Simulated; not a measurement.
Crystal: Zr.

```
Zr
1.0
     3.23200    0.00000    0.00000
    -1.61600    2.79899    0.00000
     0.00000    0.00000    5.14700
Zr
2
Direct
  0.66667 0.33333 0.75000
  0.33333 0.66667 0.25000
```

Base run:

```yaml
Program: an electronic-structure code
Functional: r2SCAN
Potentials_or_basis: all-electron LAPW, scalar-relativistic
Cutoff: 174 eV
Density_cutoff: 696 eV
Basis_error_allowed: 0.001 eV/atom
k_mesh: 9 × 9 × 5
Occupations: fermi-dirac, width 0.05 eV
Spin: no spin polarisation
```

Its results: pressure 0.9 GPa.

Question: After a change of settings the same cell gave: pressure 3.6 GPa. Which change was it?
A. functional from r2SCAN to PBEsol
B. functional from r2SCAN to PBEsol; potentials or basis from all-electron LAPW, scalar-relativistic to all-electron LAPW, inner shells corrected to Dirac's equation
C. functional from r2SCAN to BLYP
D. functional from r2SCAN to revPBE

Answer: C.

Not every run made on this cell is shown here.

Timing: 16 timed runs behind this (inputs of 2 atoms) took 3.8 to 13 s of wall time each (median 8.1 s), on one thread of various AMD EPYC, Arm Neoverse and Intel Xeon processors. The hosts were shared, so the times are rough. The program was a development build.
